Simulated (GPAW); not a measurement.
TaS2:

```xyz
3
Lattice="3.3500 0.0000 0.0000 -1.6750 2.9012 0.0000 0.0000 0.0000 5.8600" Properties=species:S:1:pos:R:3 pbc="T T T"
Ta    0.0000    0.0000    0.0000
S     1.6750    0.9671    4.3950
S     0.0000    1.9341    1.4650
```

```yaml
Program: GPAW 26.7.0
Task: relaxation of cell and atoms
Functional: RPBE
Dispersion: D3
Potentials_or_basis: the program's PAW data sets (release 1.2.1) made for this functional
Cutoff: 600 eV
Basis: pw
k_mesh: 7 × 7 × 4
Occupations: fermi-dirac, width 0.05 eV
Spin: no spin polarisation
```

At the start: pressure 8.9 GPa; volume 18.98 Å³/atom.

Question: Where does the relaxation end?

Answer: Over 14 steps the energy falls by 40.4 meV/atom and the volume is 19.43 Å³/atom (+2.3 %); space group P-3m1 (No. 164, to 0.05 Å).

The path:
```
step  energy change (eV)  largest force (eV/Å)  pressure (GPa)  volume (Å³)
   1              0.0000                1.4179            8.86        56.95
   2             -0.0823                0.7896            4.62        57.81
   3             -0.1201                0.0748           -0.01        58.84
   4             -0.1204                0.0319           -0.25        58.87
   5             -0.1206                0.0149           -0.31        58.85
   6             -0.1210                0.0139           -0.32        58.72
   7             -0.1212                0.0154           -0.19        58.58
   8             -0.1213                0.0024           -0.04        58.48
   9             -0.1213                0.0062            0.02        58.45
  10             -0.1213                0.0154            0.08        58.42
  11             -0.1213                0.0233            0.13        58.37
  12             -0.1213                0.0223            0.13        58.31
  13             -0.1213                0.0107            0.06        58.28
  14             -0.1213                0.0022            0.01        58.29
```

Final structure:
```
CELL_PARAMETERS angstrom
3.37592 0.00000 0.00000
-1.68796 2.92363 0.00000
0.00000 0.00000 5.90558
ATOMIC_POSITIONS crystal
Ta 0.00000 0.00000 0.00000
S 0.66667 0.33333 0.73977
S 0.33333 0.66667 0.26023
```

Caveat: the real-space grid changes only in steps as the cell moves.

The RPBE+D3 cell relaxation behind this (3 atoms in its input) took 2 min on one thread of Intel Xeon 6975P-C (Granite Rapids). The host was shared with other jobs.
